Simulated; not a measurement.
# Ti as a strained film

Computed with an electronic-structure code, DFT PBE, scalar-relativistic, plane waves, PAW. Run with 420 eV cutoff, 24×24×12 k-mesh, Gaussian smearing of 0.10 eV, no spin polarisation.

Starting point, cell and atoms relaxed:

```xyz
2
Lattice="2.9385 0.0000 0.0000 -1.4692 2.5448 0.0000 0.0000 0.0000 4.6506" Properties=species:S:1:pos:R:3 pbc="T T T"
Ti    0.0000    1.6965    1.1627
Ti    1.4692    0.8483    3.4880
```

The a-b plane is strained alike in both directions, as on a substrate, while c and the atoms relax within the symmetry that the strain leaves. Stress is positive in compression; energies are free energies at the smearing used, per atom. In a metal the modulus and the response of c depend on the k mesh and the smearing, and in simple metals such as Al they can be off by tens of per cent.

```
strain (%) c (Å)  σ in plane (GPa)  ΔE (meV/atom)
      -3.0  4.7702              6.35          20.38
      -2.0  4.7286              4.17           9.02
      -1.0  4.6883              2.07           2.28
      +0.0  4.6506              0.03           0.00
      +1.0  4.6144             -1.91           2.05
      +2.0  4.5785             -3.70           8.19
      +3.0  4.5426             -5.35          18.09
```

Task: Get the biaxial modulus twice, from the stresses and from the energies of the innermost pair.

Result: From stress: M = −Δσ/Δε = (2.07 − (-1.91)) / 0.020 = 199 GPa. Two in-plane directions each store σε/2, so the energy density is Mε²: M = (mean ΔE)/(V ε²) = 2.17 meV / (17.388 Å³ × 0.010²) × 0.16022 GPa Å³/meV = 200 GPa. The two agree.

Task: How well does Mε², with M from the stresses, predict the outermost points?

Result: 19.4 meV predicted against 20.4 computed at -3.0 %; 19.4 meV predicted against 18.1 computed at +3.0 %. The departures hold terms beyond second order and the noise of the energies.

Task: How does c respond, and up to what thickness can a film with 1 % or 2 % misfit stay coherent on a thick substrate?

Result: c answers with ε_c = −0.79 ε. In an isotropic solid that ratio is 2ν/(1 − ν), so ν = r/(2 + r) = 0.28. A film of thickness h stores Mε²h per area, 19.9 mJ/m² per nm at 1 %. The Matthews–Blakeslee balance for pure edge misfit dislocations, h = b/(8πf(1 + ν)) × (ln(h/b) + 1), with b taken as the in-plane vector a = 2.94 Å, solved by iteration, gives 3.0 nm at f = 1 % and 1.0 nm at 2 %. This is an isotropic estimate in which the moduli cancel; the real Burgers vector, glide system, anisotropy and slow kinetics can shift it by a factor of a few, mostly upward.

Wall times with 2 atoms in the input, where recorded: PBE single point, 5.1 s on one thread of Intel Xeon 6975P-C (Granite Rapids); PBE cell relaxation (6 runs), 18 to 22 s each on one thread of AMD EPYC 9R45 (Zen 5). Launch command: `dft run input.yaml --threads 1 --pin off --max-ram 2560MiB --backend cpu --events-out ev --progress --plain --runs-dir out`. The times give a sense of scale, and aren't a controlled comparison. The hosts were shared, so the times are rough. The program was a development build.
